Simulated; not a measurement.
SrSeO3: vacancy hop by nudged elastic band

Launch command:

```bash
dft run input.yaml --threads 4 --pin off --max-ram 8192MiB --backend cpu --events-out ev --progress --plain --runs-dir out
```

The input file (plane waves):

```yaml
crystal:
  lattice:
    - [6.585051, 0.0, 0.0]
    - [0.0, 5.487275, 0.0]
    - [-2.673308, 0.0, 8.520616]
  atoms:
    - { symbol: Sr, position: [0.70269508, 0.25374561, 0.17372283] }
    - { symbol: Sr, position: [0.29681871, 0.75428878, 0.32826901] }
    - { symbol: Se, position: [0.1599348, 0.2499889, 0.03286129] }
    - { symbol: Se, position: [0.84611297, 0.74896884, 0.4691426] }
    - { symbol: O, position: [0.10696149, 0.25159475, 0.33494872] }
    - { symbol: O, position: [0.89741017, 0.74654217, 0.1659326] }
    - { symbol: O, position: [0.32772488, 0.48050536, 0.08591585] }
    - { symbol: O, position: [0.6724606, 0.98328211, 0.41545877] }
    - { symbol: O, position: [0.66833037, 0.51659028, 0.40950329] }
    - { symbol: O, position: [0.33262462, 0.02121958, 0.09055673] }
    - { symbol: Sr, position: [0.70050372, 0.24298087, 0.67416378] }
    - { symbol: Sr, position: [0.29258672, 0.74823043, 0.82241687] }
    - { symbol: Se, position: [0.15867664, 0.25726643, 0.53098086] }
    - { symbol: Se, position: [0.83951727, 0.74991287, 0.96680613] }
    - { symbol: O, position: [0.11191722, 0.24390589, 0.83690709] }
    - { symbol: O, position: [0.8955194, 0.75030784, 0.66418446] }
    - { symbol: O, position: [0.32685552, 0.48226163, 0.58395146] }
    - { symbol: O, position: [0.67095832, 0.98445806, 0.91093718] }
    - { symbol: O, position: [0.67580279, 0.51705891, 0.91317789] }
kpoints:
  mp_grid: { grid: [2, 3, 2] }
magnetization:
  spin_polarized: false
scf:
  occupations: { method: gaussian, width: 0.1 }
hamiltonian:
  pseudopotentials: { kind: paw }
  xc: pbe
basis:
  ecutwfc: 420
neb:
  images: 3
  relax_end_points: true
  climbing: true
  f_tol: 0.05
  max_iterations: 40
  order_check: false
  final_atoms:
    - { symbol: Sr, position: [0.70269508, 0.25374561, 0.17372283] }
    - { symbol: Sr, position: [0.29681871, 0.75428878, 0.32826901] }
    - { symbol: Se, position: [0.1599348, 0.2499889, 0.03286129] }
    - { symbol: Se, position: [0.84611297, 0.74896884, 0.4691426] }
    - { symbol: O, position: [0.32437011, 0.01413747, 0.58519103] }
    - { symbol: O, position: [0.89741017, 0.74654217, 0.1659326] }
    - { symbol: O, position: [0.32772488, 0.48050536, 0.08591585] }
    - { symbol: O, position: [0.6724606, 0.98328211, 0.41545877] }
    - { symbol: O, position: [0.66833037, 0.51659028, 0.40950329] }
    - { symbol: O, position: [0.33262462, 0.02121958, 0.09055673] }
    - { symbol: Sr, position: [0.70050372, 0.24298087, 0.67416378] }
    - { symbol: Sr, position: [0.29258672, 0.74823043, 0.82241687] }
    - { symbol: Se, position: [0.15867664, 0.25726643, 0.53098086] }
    - { symbol: Se, position: [0.83951727, 0.74991287, 0.96680613] }
    - { symbol: O, position: [0.11191722, 0.24390589, 0.83690709] }
    - { symbol: O, position: [0.8955194, 0.75030784, 0.66418446] }
    - { symbol: O, position: [0.32685552, 0.48226163, 0.58395146] }
    - { symbol: O, position: [0.67095832, 0.98445806, 0.91093718] }
    - { symbol: O, position: [0.67580279, 0.51705891, 0.91317789] }
```

Origin of the cell: a database entry, scaled a little.

The cell is 1×1×2 cells of SrSeO3 with one O taken out; atom 5 (O) hops into the empty site, 2.61 Å away before the end points are relaxed. All atoms were shaken by about 0.02 Å first.

Output (shortened):

```
Warning: neb: disabling space-group detection — the band's intermediate images generally break the endpoint symmetry, so no spatial operation reduces the k-mesh or symmetrises the density, ex […]
Pseudopotentials: kind: paw
Pseudopotential: Sr, paw, valence charge 10, recommended cutoff 420 eV (normal), Sr.paw
Pseudopotential: Se, paw, valence charge 16, recommended cutoff 420 eV (normal), Se.paw
Pseudopotential: O, paw, valence charge 6, recommended cutoff 420 eV (normal), O.paw
Functional definition: PBE
  exchange = pbe_x(kappa = kappa, mu = beta*pi^2/3)
  correlation = pbe_c(beta = beta)
parallel-image band execution: 3 concurrent image workers
NEB image 0
Crystal: 19 atoms, lattice volume = 307.884 Å³
Basis set: ecut = 420 eV, 6007 PW (Γ), exchange–correlation on 90×80×120 points (8 copies of the dense FFT grid, shifted against one another)
[… 9 lines left out …]
Initial density: superposition of atomic densities (neutral atoms: chi_scale 0, normalization atom), corrected by the library's trained network
Functional: x = pbe(κ = 0.804, μ = 0.219515), c = pbe(β = 0.066725)
SCF iter   1: F=—  HF=-42301.781564 eV  Δρ=2.96e-3  dr2=2.76e-2  defer=5
SCF iter   2: F=—  HF=-42301.784697 eV  Δρ=1.66e-3  dr2=9.24e-3  defer=7
SCF iter   3: F=—  HF=-42301.785579 eV  Δρ=8.49e-4  dr2=2.77e-3  defer=7
[… 3 lines left out …]
SCF iter   7: F=—  HF=-42301.785254 eV  Δρ=2.59e-5  dr2=2.22e-6  defer=10
SCF iter   8: F=—  HF=-42301.785255 eV  Δρ=9.94e-6  dr2=4.00e-7  defer=10
SCF iter   9: F=-42301.785255 eV  HF=-42301.785255 eV  Δρ=5.54e-6  dr2=9.95e-8
NEB iter   1: max|band force component| = 1.195e2 eV/Å  barrier→ = 36.6243 eV  barrier← = 36.5297 eV  Δτ_max = 0.2000 Å  (58 SCF iters)
NEB iter   2: max|band force component| = 2.992e1 eV/Å  barrier→ = 7.8561 eV  barrier← = 7.7615 eV  Δτ_max = 0.2000 Å  (36 SCF iters)
NEB iter   3: max|band force component| = 1.690e1 eV/Å  barrier→ = 4.2887 eV  barrier← = 4.1940 eV  Δτ_max = 0.2000 Å  (34 SCF iters)
NEB iter   4: max|band force component| = 7.211e0 eV/Å  barrier→ = 2.0645 eV  barrier← = 1.9698 eV  Δτ_max = 0.1974 Å  (33 SCF iters)
NEB iter   5: max|band force component| = 3.394e0 eV/Å  barrier→ = 1.2682 eV  barrier← = 1.1736 eV  Δτ_max = 0.2000 Å  (31 SCF iters)
NEB iter   6: max|band force component| = 8.772e-1 eV/Å  barrier→ = 0.8792 eV  barrier← = 0.7846 eV  Δτ_max = 0.2000 Å  (30 SCF iters)
NEB iter   7: max|band force component| = 7.050e-1 eV/Å  barrier→ = 0.6590 eV  barrier← = 0.5644 eV  Δτ_max = 0.1958 Å  (28 SCF iters)
NEB iter   8: max|band force component| = 1.065e0 eV/Å  barrier→ = 0.9296 eV  barrier← = 0.8350 eV  Δτ_max = 0.1003 Å  (29 SCF iters)
NEB iter   9: max|band force component| = 4.935e-1 eV/Å  barrier→ = 0.6206 eV  barrier← = 0.5260 eV  CI = image 2  Δτ_max = 0.1956 Å  (26 SCF iters)
NEB iter  10: max|band force component| = 7.160e-1 eV/Å  barrier→ = 0.5591 eV  barrier← = 0.4645 eV  CI = image 2  Δτ_max = 0.1010 Å  (29 SCF iters)
NEB iter  11: max|band force component| = 1.892e-1 eV/Å  barrier→ = 0.5380 eV  barrier← = 0.4434 eV  CI = image 2  Δτ_max = 0.1154 Å  (27 SCF iters)
NEB iter  12: max|band force component| = 1.197e-1 eV/Å  barrier→ = 0.5205 eV  barrier← = 0.4258 eV  CI = image 2  Δτ_max = 0.0684 Å  (26 SCF iters)
NEB iter  13: max|band force component| = 6.984e-2 eV/Å  barrier→ = 0.5196 eV  barrier← = 0.4250 eV  CI = image 2  Δτ_max = 0.0230 Å  (24 SCF iters)
NEB iter  14: max|band force component| = 6.597e-2 eV/Å  barrier→ = 0.5179 eV  barrier← = 0.4233 eV  CI = image 2  Δτ_max = 0.0379 Å  (22 SCF iters)
NEB iter  15: max|band force component| = 9.052e-2 eV/Å  barrier→ = 0.5170 eV  barrier← = 0.4224 eV  CI = image 2  Δτ_max = 0.0188 Å  (22 SCF iters)
NEB iter  16: max|band force component| = 5.803e-2 eV/Å  barrier→ = 0.5163 eV  barrier← = 0.4217 eV  CI = image 2  Δτ_max = 0.0113 Å  (20 SCF iters)
NEB iter  17: max|band force component| = 2.861e-2 eV/Å  barrier→ = 0.5161 eV  barrier← = 0.4215 eV  CI = image 2  Δτ_max = 0.0000 Å  (19 SCF iters)
--- NEB band (5 images, 17 band iterations, 494 SCF iterations, 236 more in tests of the images' electronic states and relaxations of end points) ---
  forward barrier  = 0.516070 eV
  backward barrier = 0.421453 eV
  lagrangian_above_aufbau_ev (what the smearing adds, to first order; not taken off the barriers): saddle image -0.000000 eV, end points -0.000000 and -0.000000 eV
  climbing image's point = of an order that was not read
  energies are F+E_penalty+E_count in eV, relative to image 0
  image     s (Å)  Δ vs image 0  max|band force component| (eV/Å)
      0    0.0000      0.000000                                 —
      1    1.0103      0.255360                          2.467e-2
  *   2    2.0206      0.516070                          2.861e-2
      3    2.8457      0.369068                          1.160e-2
      4    3.6707      0.094616                                 —
```

The converged band:

```
image  path over all atoms (Å)  ΔF (eV)    O x     y  z (Å)
    0                     0.00    0.000  -0.14  1.60   2.77
    1                     1.01    0.255   0.49  1.06   3.10
    2                     2.02    0.516   0.99  0.75   3.74
    3                     2.85    0.369   0.84  0.36   4.36
    4                     3.67    0.095   0.56  0.05   4.86
```

Highest image (2), forces in eV/Å:

```xyz
19
Lattice="6.585 0.000 0.000 0.000 5.487 0.000 -2.673 0.000 8.521" Properties=species:S:1:pos:R:3:forces:R:3 pbc="T T T" image=2
Sr    3.975    1.281    1.488   -0.002   -0.001   -0.008
Sr    1.134    4.020    2.826    0.005    0.001    0.002
Se    0.797    1.220    0.435   -0.001   -0.026   -0.004
Se    4.473    4.052    3.944   -0.029   -0.006   -0.011
O     0.994    0.749    3.741   -0.005    0.001    0.002
O     5.426    4.516    1.336   -0.004   -0.009   -0.002
O     1.761    2.621    0.707    0.008    0.004   -0.003
O     3.618    5.525    3.714    0.009    0.001    0.005
O     3.346    2.936    3.259    0.011    0.017    0.015
O     1.923   -0.021    0.867   -0.005    0.009   -0.002
Sr    2.730    1.498    5.633   -0.003    0.005    0.006
Sr   -0.396    4.059    7.165   -0.002    0.002    0.006
Se   -0.345    1.635    4.465    0.015    0.003    0.006
Se    2.853    4.184    8.162    0.015    0.026   -0.014
O    -1.838    1.048    7.262    0.003    0.008    0.006
O     4.205    3.690    5.613    0.000   -0.002   -0.005
O     0.637    2.999    5.144   -0.003   -0.018   -0.003
O     1.776    5.365    7.502   -0.001   -0.009    0.002
O     1.923    2.752    7.983   -0.011   -0.007    0.004
```

Barrier of this path: 0.52 eV forwards, 0.42 eV backwards, after 17 band iterations.

Caveats: the k mesh is coarse if the cell is a metal; a small cell with a neutral vacancy and no spin, whose shape can make like sites unlike; the cell is held at a rescaled volume, and strain moves barriers; the hop was drawn among near neighbours and need not be the easiest path; few images and a loose tolerance, and neither the top nor the ends were tested for their order.

It ran for 8.9 min on 4 threads of Arm Neoverse V2, on a shared host, peak memory 1.6 GiB, from the program's own first density.
